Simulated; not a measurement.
Method: DFT r2SCAN, scalar-relativistic, plane waves, PAW.

Structure of AlGaN$_{2}$:

```xyz
4
Lattice="3.1434 0.0000 0.0000 -1.5717 2.7222 0.0000 0.0000 0.0000 5.0931" Properties=species:S:1:pos:R:3 pbc="T T T"
Al    0.0000    0.0000    5.0895
Ga    1.5717    0.9074    2.5328
N     1.5717    0.9074    0.5715
N     0.0000    0.0000    3.1963
```

Plane waves to 500 eV, a k mesh through Γ of 12×12×6 on the computed 4-atom cell and Gaussian smearing (0.02 eV); no spin polarisation.

Levels along Γ–M–K–Γ–A–L–H–A | L–M | H–K, in eV from a zero inside the gap, sorted by energy at each point. Points in fractions of the primitive reciprocal vectors: Γ (0.000 0.000 0.000), M (0.500 0.000 0.000), K (0.333 0.333 0.000), A (0.000 0.000 0.500), L (0.500 0.000 0.500), H (0.333 0.333 0.500).
```csv
point,"k (1/Å, with 2π)",band 10,band 11,band 12,band 13,band 14,band 15,band 16
Γ,0.000,-2.87,-1.82,-1.70,-1.70,1.70,4.56,8.86
-,0.577,-4.44,-3.60,-2.36,-2.17,3.98,5.71,6.89
M,1.154,-5.63,-4.24,-3.81,-2.60,4.17,4.72,5.78
-,1.487,-5.45,-5.10,-3.93,-3.49,4.29,5.84,6.52
K,1.820,-5.80,-4.64,-4.42,-4.39,3.84,7.33,7.35
-,2.487,-5.32,-3.82,-2.75,-2.50,4.64,6.21,6.78
Γ,3.153,-2.87,-1.82,-1.70,-1.70,1.70,4.56,8.86
-,3.461,-2.78,-2.78,-1.79,-1.79,2.73,4.66,8.48
A,3.770,-2.67,-2.67,-1.90,-1.90,3.79,4.62,8.10
-,4.347,-3.76,-3.47,-3.16,-2.71,4.57,4.92,7.04
L,4.924,-3.71,-3.61,-3.38,-3.16,3.43,3.95,6.83
-,5.257,-4.81,-4.76,-3.19,-2.93,4.30,4.89,7.08
H,5.590,-5.97,-5.73,-3.06,-2.83,5.55,5.90,6.28
-,6.256,-3.92,-3.62,-3.39,-3.17,4.86,5.22,7.30
A,6.923,-2.67,-2.67,-1.90,-1.90,3.79,4.62,8.10
L,6.923,-3.71,-3.61,-3.38,-3.16,3.43,3.95,6.83
-,7.231,-4.77,-4.04,-3.25,-2.88,3.43,4.53,6.74
M,7.540,-5.63,-4.24,-3.81,-2.60,4.17,4.72,5.78
H,7.540,-5.97,-5.73,-3.06,-2.83,5.55,5.90,6.28
-,7.848,-6.38,-4.88,-3.67,-3.64,4.65,6.49,7.01
K,8.156,-5.80,-4.64,-4.42,-4.39,3.84,7.33,7.35
```

Cost: 1 run of about 0.91 core-minutes, on Intel Xeon 6975P-C (Granite Rapids) (shared hosts).